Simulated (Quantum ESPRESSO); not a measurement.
# TaRu (Pm-3m) in Quantum ESPRESSO: single point with PBEsol

Aim: the single point of TaRu with PBEsol.

Everything below comes from runs of Quantum ESPRESSO 7.5. Logs are shortened: lines on timing, memory, paths and dates and some standing lists are left out, and cuts for length are marked.

**1. The structure**

Symmetry: Pm-3m, No. 221, cubic system. Conventional cell: a = 3.187 Å, b = 3.187 Å, c = 3.187 Å, α = 90.00°, β = 90.00°, γ = 90.00°. Ta (site symmetry m-3m) is surrounded by 8 Ru at 2.76 Å. Around Ru (site symmetry m-3m) lie 8 Ta at 2.76 Å.

**2. Single point, PBEsol**

Contents of run.py:

```python
import numpy as np
from ase.calculators.espresso import Espresso, EspressoProfile
from ase.io import read

atoms = read('TaRu.xyz')

input_data = {
    'control': {'calculation': 'scf', 'prefix': 'pwscf', 'outdir': './tmp', 'tprnfor': True, 'tstress': True, 'disk_io': 'nowf'},
    'system': {'ecutwfc': 56.0, 'ecutrho': 448.0, 'nbnd': 22, 'occupations': 'smearing', 'smearing': 'fd', 'degauss': 0.00367493},
    'electrons': {'conv_thr': 4e-10, 'electron_maxstep': 120, 'mixing_beta': 0.5},
}
pseudopotentials = {'Ta': 'ta_pbesol_v1.uspp.F.UPF', 'Ru': 'ru_pbesol_v1.2.uspp.F.UPF'}
profile = EspressoProfile(command='mpirun -n 2 pw.x -nk 2', pseudo_dir='pseudo')
dft = Espresso(profile=profile, input_data=input_data, pseudopotentials=pseudopotentials, kpts=(8, 8, 8), koffset=(0, 0, 0))
atoms.calc = dft

print(f'energy {atoms.get_potential_energy():.8f} eV')
print('forces (eV/A)')
print(np.round(atoms.get_forces(), 6))
print('stress (eV/A^3, Voigt)')
print(np.round(atoms.get_stress(), 8))
print(f'Fermi level {dft.get_fermi_level():.4f} eV')
```

Contents of TaRu.xyz:

```xyz
2
Lattice="3.1870000000 0.0000000000 0.0000000000 0.0000000000 3.1870000000 0.0000000000 0.0000000000 0.0000000000 3.1870000000" Properties=species:S:1:pos:R:3 pbc="T T T"
Ta     1.5935000000      1.5935000000      1.5935000000
Ru     0.0000000000      0.0000000000      0.0000000000
```

Potentials or basis: GBRV 1.5 PBEsol.

Command:

```
$ OMP_NUM_THREADS=1 python run.py
```

The program printed:

```text
energy -4572.00394034 eV
forces (eV/A)
[[0. 0. 0.]
 [0. 0. 0.]]
stress (eV/A^3, Voigt)
[ 0.06857352  0.06857352  0.06857352 -0.         -0.         -0.        ]
Fermi level 21.0151 eV
```

espresso.pwi:

```text
&CONTROL
   calculation      = 'scf'
   tstress          = .true.
   tprnfor          = .true.
   outdir           = './tmp'
   prefix           = 'pwscf'
   disk_io          = 'nowf'
   pseudo_dir       = 'pseudo'
/
&SYSTEM
   nbnd             = 22
   ecutwfc          = 56.0
   ecutrho          = 448.0
   occupations      = 'smearing'
   degauss          = 0.00367493
   smearing         = 'fd'
   ntyp             = 2
   nat              = 2
   ibrav            = 0
/
&ELECTRONS
   electron_maxstep = 120
   conv_thr         = 4e-10
   mixing_beta      = 0.5
/
&IONS
/
&CELL
/
&FCP
/
&RISM
/
ATOMIC_SPECIES
Ta 180.94788 ta_pbesol_v1.uspp.F.UPF
Ru 101.07 ru_pbesol_v1.2.uspp.F.UPF

K_POINTS automatic
8 8 8  0 0 0

CELL_PARAMETERS angstrom
3.18700000000000 0.00000000000000 0.00000000000000
0.00000000000000 3.18700000000000 0.00000000000000
0.00000000000000 0.00000000000000 3.18700000000000

ATOMIC_POSITIONS angstrom
Ta 1.5935000000 1.5935000000 1.5935000000  
Ru 0.0000000000 0.0000000000 0.0000000000
```

espresso.pwo:

```text
This program is part of the open-source Quantum ESPRESSO suite
     for quantum simulation of materials; please cite
         "P. Giannozzi et al., J. Phys.:Condens. Matter 21 395502 (2009);
         "P. Giannozzi et al., J. Phys.:Condens. Matter 29 465901 (2017);
         "P. Giannozzi et al., J. Chem. Phys. 152 154105 (2020);
     in publications or presentations arising from this work. More details at

Warning: card &CELL ignored
Warning: card &FCP ignored
Warning: card &RISM ignored

     Message from routine setup:
     using ibrav=0 with symmetry is DISCOURAGED, use correct ibrav instead

     K-points division:     npool     =       2
     Subspace diagonalization in iterative solution of the eigenvalue problem:
     a serial algorithm will be used

     G-vector sticks info
     --------------------
     sticks:   dense  smooth     PW     G-vecs:    dense   smooth      PW
     Sum        1305     657    197                35033    12293    2109

     Using Slab Decomposition

     bravais-lattice index     =            0
     lattice parameter (alat)  =       6.0226  a.u.
     unit-cell volume          =     218.4453 (a.u.)^3
     number of atoms/cell      =            2
     number of atomic types    =            2
     number of electrons       =        29.00
     number of Kohn-Sham states=           22
     kinetic-energy cutoff     =      56.0000  Ry
     charge density cutoff     =     448.0000  Ry
     scf convergence threshold =      4.0E-10
     mixing beta               =       0.5000
     number of iterations used =            8  plain     mixing
     Exchange-correlation= SLA  PW   PSX  PSC
                           (   1   4  10   8   0   0   0)

     celldm(1)=   6.022557  celldm(2)=   0.000000  celldm(3)=   0.000000
     celldm(4)=   0.000000  celldm(5)=   0.000000  celldm(6)=   0.000000

     crystal axes: (cart. coord. in units of alat)
               a(1) = (   1.000000   0.000000   0.000000 )
               a(2) = (   0.000000   1.000000   0.000000 )
               a(3) = (   0.000000   0.000000   1.000000 )

     reciprocal axes: (cart. coord. in units 2 pi/alat)
               b(1) = (  1.000000  0.000000  0.000000 )
               b(2) = (  0.000000  1.000000  0.000000 )
               b(3) = (  0.000000  0.000000  1.000000 )

     PseudoPot. # 1 for Ta read from file:
     ta_pbesol_v1.uspp.F.UPF
     Pseudo is Ultrasoft + core correction, Zval = 13.0
     Generated by new atomic code, or converted to UPF format
     Using radial grid of  921 points,  7 beta functions with:
                l(1) =   0
                l(2) =   0
                l(3) =   1
                l(4) =   1
                l(5) =   2
                l(6) =   2
                l(7) =   3
     Q(r) pseudized with  6 coefficients,  rinner =    1.300   1.300   1.300
                                                       1.300   1.300   1.300
                                                       1.300

     PseudoPot. # 2 for Ru read from file:
     ru_pbesol_v1.2.uspp.F.UPF
     Pseudo is Ultrasoft + core correction, Zval = 16.0
     Generated by new atomic code, or converted to UPF format
     Using radial grid of  967 points,  6 beta functions with:
                l(1) =   0
                l(2) =   0
                l(3) =   1
                l(4) =   1
                l(5) =   2
                l(6) =   2
     Q(r) pseudized with  8 coefficients,  rinner =    1.300   1.300   1.300
                                                       1.300   1.300

     atomic species   valence    mass     pseudopotential
     Ta               13.00   180.94788     Ta( 1.00)
     Ru               16.00   101.07000     Ru( 1.00)

     48 Sym. Ops., with inversion, found

   Cartesian axes

     site n.     atom                  positions (alat units)
         1        Ta     tau(   1) = (   0.5000000   0.5000000   0.5000000  )
         2        Ru     tau(   2) = (   0.0000000   0.0000000   0.0000000  )

     number of k points=    35  Fermi-Dirac smearing, width (Ry)=  0.0037
                       cart. coord. in units 2pi/alat
        k(    1) = (   0.0000000   0.0000000   0.0000000), wk =   0.0039062
        k(    2) = (   0.0000000   0.0000000   0.1250000), wk =   0.0234375
        k(    3) = (   0.0000000   0.0000000   0.2500000), wk =   0.0234375
        k(    4) = (   0.0000000   0.0000000   0.3750000), wk =   0.0234375
        k(    5) = (   0.0000000   0.0000000  -0.5000000), wk =   0.0117188
        k(    6) = (   0.0000000   0.1250000   0.1250000), wk =   0.0468750
[... 27 lines left out ...]
        k(   34) = (   0.3750000  -0.5000000  -0.5000000), wk =   0.0234375
        k(   35) = (  -0.5000000  -0.5000000  -0.5000000), wk =   0.0039062

     Dense  grid:    35033 G-vectors     FFT dimensions: (  45,  45,  45)

     Smooth grid:    12293 G-vectors     FFT dimensions: (  30,  30,  30)

     Initial potential from superposition of free atoms

     starting charge      27.9990, renormalised to      29.0000

     negative rho (up, down):  1.717E-01 0.000E+00
     Starting wfcs are   26 randomized atomic wfcs

     Self-consistent Calculation

     iteration #  1     ecut=    56.00 Ry     beta= 0.50
     Davidson diagonalization with overlap
     ethr =  1.00E-02,  avg # of iterations =  2.7

     negative rho (up, down):  1.727E-01 0.000E+00

     total energy              =    -335.67779090 Ry
     estimated scf accuracy    <       1.03512298 Ry

     iteration #  2     ecut=    56.00 Ry     beta= 0.50
     Davidson diagonalization with overlap
     ethr =  3.57E-03,  avg # of iterations =  2.0
[... 78 lines left out ...]
     iteration # 11     ecut=    56.00 Ry     beta= 0.50
     Davidson diagonalization with overlap
     ethr =  1.43E-12,  avg # of iterations =  2.0

     negative rho (up, down):  1.738E-01 0.000E+00

     End of self-consistent calculation

          k = 0.0000 0.0000 0.0000 (  1551 PWs)   bands (ev):

   -52.0818 -47.6771 -22.0747 -22.0747 -22.0747 -13.9912 -13.9912 -13.9912
    12.2025  15.2054  15.2054  18.6877  18.6877  18.6877  22.0012  22.0012
    25.0103  25.0103  25.0103  28.8867  28.8867  28.8867

          k = 0.0000 0.0000 0.1250 (  1547 PWs)   bands (ev):

   -52.0805 -47.6759 -22.0879 -22.0721 -22.0721 -14.0389 -13.9912 -13.9912
    12.5428  15.3760  15.4575  18.6589  18.6589  18.7988  21.6153  22.1334
    24.0194  24.0194  24.7778  27.8713  30.2393  30.2393
[... 67 lines left out ...]
          k = 0.0000 0.3750-0.5000 (  1560 PWs)   bands (ev):

   -52.0676 -47.6579 -22.1754 -22.1598 -22.0481 -14.2422 -14.1964 -13.9655
    15.0019  15.3289  17.2041  17.2289  19.5052  20.5137  20.9671  22.1670
    22.3413  24.7654  25.0410  25.3154  30.2425  32.8375

          k = 0.0000-0.5000-0.5000 (  1516 PWs)   bands (ev):

   -52.0666 -47.6560 -22.1773 -22.1773 -22.0466 -14.2307 -14.2307 -13.9611
    14.8479  15.1454  17.0130  17.0130  20.6619  21.0956  21.4969  21.4969
    22.6118  25.0308  25.2826  25.2826  29.6485  32.6208

          k = 0.1250 0.1250 0.1250 (  1530 PWs)   bands (ev):

   -52.0781 -47.6731 -22.0868 -22.0868 -22.0786 -14.0496 -14.0279 -14.0279
    13.1734  15.8209  15.8209  18.3378  18.3378  19.2239  21.8044  21.8044
    22.0804  24.0220  24.0220  29.9646  29.9646  29.9960
[... 43 lines left out ...]
          k = 0.1250 0.3750-0.5000 (  1558 PWs)   bands (ev):

   -52.0666 -47.6561 -22.1721 -22.1561 -22.0635 -14.2431 -14.1986 -14.0076
    15.3115  15.6259  17.1596  17.1780  19.3274  20.0777  21.0073  21.7875
    22.4080  24.7128  25.7001  26.2458  30.1449  32.2311

          k = 0.1250-0.5000-0.5000 (  1548 PWs)   bands (ev):

   -52.0657 -47.6543 -22.1731 -22.1731 -22.0616 -14.2337 -14.2337 -14.0045
    15.1750  15.4555  16.9960  16.9960  20.6732  20.8066  20.8066  21.1185
    22.8242  25.0561  26.1298  26.1298  29.4163  31.8069

          k = 0.2500 0.2500 0.2500 (  1550 PWs)   bands (ev):

   -52.0701 -47.6619 -22.1144 -22.1144 -22.1106 -14.1279 -14.1180 -14.1180
    15.4078  17.1855  17.1855  17.4393  17.5270  17.5270  21.9698  21.9698
    22.9009  22.9009  23.4108  29.9238  30.9617  30.9617
[... 19 lines left out ...]
          k = 0.2500 0.3750-0.5000 (  1536 PWs)   bands (ev):

   -52.0643 -47.6518 -22.1642 -22.1472 -22.1005 -14.2452 -14.2038 -14.1079
    16.0390  16.3776  17.1464  17.1905  18.7372  19.2083  20.9871  21.3237
    23.1291  24.6681  27.3238  27.4278  30.1131  30.6583

          k = 0.2500-0.5000-0.5000 (  1540 PWs)   bands (ev):

   -52.0634 -47.6500 -22.1631 -22.1631 -22.0979 -14.2410 -14.2410 -14.1080
    16.0084  16.3124  17.0002  17.0002  19.6104  19.6104  20.7005  21.1239
    23.4748  25.1178  27.7753  27.7753  28.8798  30.0907

          k = 0.3750 0.3750 0.3750 (  1550 PWs)   bands (ev):

   -52.0630 -47.6493 -22.1437 -22.1393 -22.1393 -14.2114 -14.2114 -14.1999
    16.4773  17.1674  17.1674  17.7292  18.0623  18.0623  21.1916  21.1916
    24.1155  24.1155  26.9568  29.4756  30.7156  30.8107

          k = 0.3750 0.3750-0.5000 (  1546 PWs)   bands (ev):

   -52.0621 -47.6475 -22.1563 -22.1401 -22.1354 -14.2474 -14.2139 -14.2017
    16.6215  16.8826  17.2754  17.7608  18.0996  18.6141  20.8719  21.1066
    24.1323  24.8117  27.9980  28.7706  29.1517  30.6154

          k = 0.3750-0.5000-0.5000 (  1552 PWs)   bands (ev):

   -52.0611 -47.6457 -22.1530 -22.1530 -22.1339 -14.2484 -14.2484 -14.2098
    16.9110  17.1296  17.1296  17.4382  18.5848  18.5848  20.7281  20.9569
    24.5099  25.1807  28.4473  28.5106  29.4258  29.4258

          k =-0.5000-0.5000-0.5000 (  1568 PWs)   bands (ev):

   -52.0602 -47.6439 -22.1488 -22.1488 -22.1488 -14.2514 -14.2514 -14.2514
    17.3067  17.3067  17.3067  18.0835  18.0835  18.0835  20.7396  20.7396
    25.2071  25.2071  27.8688  28.5114  30.2808  30.2808

     the Fermi energy is    21.0151 ev

!    total energy              =    -336.03612098 Ry
     estimated scf accuracy    <          2.9E-10 Ry
     smearing contrib. (-TS)   =      -0.00199602 Ry
     internal energy E=F+TS    =    -336.03412496 Ry

     The total energy is F=E-TS. E is the sum of the following terms:
     one-electron contribution =     -59.48791116 Ry
     hartree contribution      =      46.79694218 Ry
     xc contribution           =     -67.72801583 Ry
     ewald contribution        =    -255.61514015 Ry

     convergence has been achieved in  11 iterations

     negative rho (up, down):  1.738E-01 0.000E+00

     Forces acting on atoms (cartesian axes, Ry/au):

     atom    1 type  1   force =     0.00000000    0.00000000    0.00000000
     atom    2 type  2   force =     0.00000000    0.00000000    0.00000000

     Total force =     0.000000     Total SCF correction =     0.000000

     Computing stress (Cartesian axis) and pressure

     negative rho (up, down):  1.738E-01 0.000E+00
          total   stress  (Ry/bohr**3)                   (kbar)     P=     -109.87
  -0.00074686   0.00000000   0.00000000         -109.87        0.00        0.00
   0.00000000  -0.00074686   0.00000000            0.00     -109.87        0.00
   0.00000000   0.00000000  -0.00074686            0.00        0.00     -109.87

=------------------------------------------------------------------------------=
   JOB DONE.
=------------------------------------------------------------------------------=
```

Run time: 15 s. Hardware: 2 MPI ranks of Arm Neoverse V2, shared host; peak memory 0.34 GiB.

What came out:

```yaml
Free_energy: -4572.0043 eV
Pressure: -11.0 GPa
Band_gap_on_the_k_mesh: none (metal or under the smearing width)
```

Levels at points of the mesh, in eV from the Fermi level:
| k point | band 11 | band 12 | band 13 | band 14 | band 15 | band 16 | band 17 | band 18 | band 19 | band 20 |
| --- | --- | --- | --- | --- | --- | --- | --- | --- | --- | --- |
| (0.00, 0.00, 0.00) | -5.81 | -2.33 | -2.33 | -2.33 | 0.99 | 0.99 | 4.00 | 4.00 | 4.00 | 7.87 |
| (0.00, 0.00, -0.50) | -3.80 | -2.33 | -2.33 | -2.33 | -1.36 | -0.03 | -0.03 | 0.77 | 2.25 | 4.29 |
| (0.00, -0.50, -0.50) | -4.00 | -4.00 | -0.35 | 0.08 | 0.48 | 0.48 | 1.60 | 4.02 | 4.27 | 4.27 |
| (-0.50, -0.50, -0.50) | -3.71 | -2.93 | -2.93 | -2.93 | -0.28 | -0.28 | 4.19 | 4.19 | 6.85 | 7.50 |

Spin-orbit coupling is left out, which matters for the levels of Ta.

**3. The reference run**

An earlier run on the cell as given: functional PBEsol; potentials or basis GBRV 1.5 PBEsol; cutoff 762 eV; density cutoff 6095 eV; k mesh 8 × 8 × 8; occupations fermi-dirac, width 0.05 eV; no spin polarisation.

* Pressure: -11.0 GPa
* Band gap on the k mesh: none (metal or under the smearing width)
